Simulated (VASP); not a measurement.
Wanted: the native input for a VASP 6.6.1 run.

- Task: single point
- Functional: r2SCAN
- Potentials or basis: VASP PAW PBE potentials, release 64 (Mg, S)
- Cutoff: 520 eV
- k mesh: 6 × 6 × 4
- Occupations: gaussian, width 0.02 eV
- Spin: no spin polarisation
- Dipole correction: no
- Further INCAR settings: ALGO = Normal; EDIFF = 1e-07; NBANDS = 16

Crystal: MgS.

```xyz
4
Lattice="4.0547 0.0000 0.0000 -2.0273 3.5114 0.0000 0.0000 0.0000 6.4908" Properties=species:S:1:pos:R:3 pbc="T T T"
Mg    2.0273    1.1705    3.2260
Mg    0.0000    2.3410    6.4714
S     0.0000    2.3410    2.4534
S     2.0273    1.1705    5.6988
```

The cell comes from a database or a generator and needn't be the stable form of this composition.

One way to write it, as run:

POSCAR

```
MgS
1.0
    4.0546560487      0.0000000000      0.0000000000
   -2.0273280244      3.5114351418      0.0000000000
    0.0000000000      0.0000000000      6.4907642878
Mg S
2 2
Direct
    0.6666666667      0.3333333333      0.4970164499
    0.3333333333      0.6666666667      0.9970164499
    0.3333333333      0.6666666667      0.3779825501
    0.6666666667      0.3333333333      0.8779825501
```

INCAR.step1

```
SYSTEM = MgS
PREC = Accurate
ENCUT = 520
ISMEAR = 0
SIGMA = 0.02
LREAL = .FALSE.
LASPH = .TRUE.
NELM = 100
NBANDS = 16
GGA = PE
ALGO = Normal
EDIFF = 1E-4
LWAVE = .TRUE.
LCHARG = .FALSE.
```

INCAR.step2

```
SYSTEM = MgS
PREC = Accurate
ENCUT = 520
EDIFF = 1E-7
ISMEAR = 0
SIGMA = 0.02
LREAL = .FALSE.
LASPH = .TRUE.
NELM = 100
ALGO = Normal
ISIF = 2
LWAVE = .FALSE.
LCHARG = .FALSE.
METAGGA = R2SCAN
LMIXTAU = .TRUE.
NBANDS = 16
ISTART = 1
```

KPOINTS

```
regular mesh
0
G
  6 6 4
  0 0 0
```

Potentials or basis: VASP PAW PBE potentials, release 64 (Mg, S).

Run with:

```bash
$ cat potpaw_PBE.64/Mg/POTCAR potpaw_PBE.64/S/POTCAR > POTCAR
$ cp INCAR.step1 INCAR
$ mpirun -np 1 vasp_std > vasp.out
$ cp INCAR.step2 INCAR
$ mpirun -np 1 vasp_std > vasp.out
```

It gave:

The pressure is -1.3 GPa and the largest force is 0.007 eV/Å. The band gap on the k mesh is 4.03 eV, direct.

Caveat: the PAW data sets were made with another functional, which shifts forces and pressure a little.

Wall time 2.3 min on 1 thread of Intel(R) Xeon(R) Platinum 8259CL CPU @ 2.50GHz (Skylake/Cascade Lake) (shared host), peak memory 0.22 GiB.
